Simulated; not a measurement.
## AgAu: the effect of target pressure

The system is AgAu.

```xyz
2
Lattice="1.4576 0.8415 4.7306 -1.4576 0.8415 4.7306 0.0000 -1.6831 4.7306" Properties=species:S:1:pos:R:3 pbc="T T T"
Au    0.0000    0.0000    7.0960
Ag    0.0000    0.0000    0.0000
```

The cell comes from a database or a generator and needn't be the stable form of this composition.

Alike in all runs:

| Item | Value |
| --- | --- |
| Program | unnamed code |
| Task | relaxation of cell and atoms |
| Functional | PBEsol |
| Potentials or basis | all-electron LAPW, scalar-relativistic |
| Basis error allowed | 0.001 eV/atom |
| k mesh | 11 × 11 × 11 |
| Occupations | fermi-dirac, width 0.05 eV |
| Spin | no spin polarisation |

Each run relaxes the cell or the atoms first.

One run gave: relaxed volume 15.17 Å³/atom. Which target pressure did it use?
A. 5 GPa
B. 20 GPa
C. 30 GPa
D. 0 GPa
E. 10 GPa

B.

```tsv
target pressure	relaxed volume (Å³/atom)
0 GPa	16.80
5 GPa	16.28
10 GPa	15.85
20 GPa	15.17
30 GPa	14.63
```

Caveats: the volume moved by over 15 % (some runs).

Cost: 5 timed runs behind this (PBEsol cell relaxation; inputs of 2 atoms) needed 6.4 to 7.5 min of wall time each (median 7 min), on one thread of Intel Xeon at 2.5 GHz (Skylake/Cascade Lake). The hosts were shared, and the program was a development build.
